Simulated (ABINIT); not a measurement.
Crystal: MgSe.

```
Se Mg
1.0
     0.00000    2.72550    2.72550
     2.72550    0.00000    2.72550
     2.72550    2.72550    0.00000
Se Mg
1 1
Cartesian
  2.7255 2.7255 2.7255
  0.0000 0.0000 0.0000
```

Base run:

- Program: ABINIT 10.8.3 (patched build)
- Functional: TB-mBJ
- Potentials or basis: JTH PAW LDA v2.0
- Cutoff: 626 eV
- k mesh: 8 × 8 × 8
- Occupations: fermi-dirac, width 0.05 eV
- Spin: no spin polarisation

Its results: band gap on the k mesh 2.89 eV, indirect (least direct gap 3.89 eV).

Task: The run is repeated on the same cell with these changes: functional from TB-mBJ to r2SCAN; potentials or basis from JTH PAW LDA v2.0 to JTH PAW PBE v2.0. What comes out?

Result: Band gap on the k mesh 2.49 eV, indirect (least direct gap 3.53 eV).

Caveats: the constant c of TB-mBJ comes from the pseudo density here, which moves gaps by up to 0.3 eV between sets of potentials (some runs).

Wall times with 2 atoms in the input: r2SCAN band structure, 4.9 min; TB-mBJ band structure, 7.2 min. They ran on one thread of Intel Xeon Platinum 8259CL (Skylake/Cascade Lake). This isn't a like-for-like benchmark. The hosts were shared with other jobs, which can slow a run.
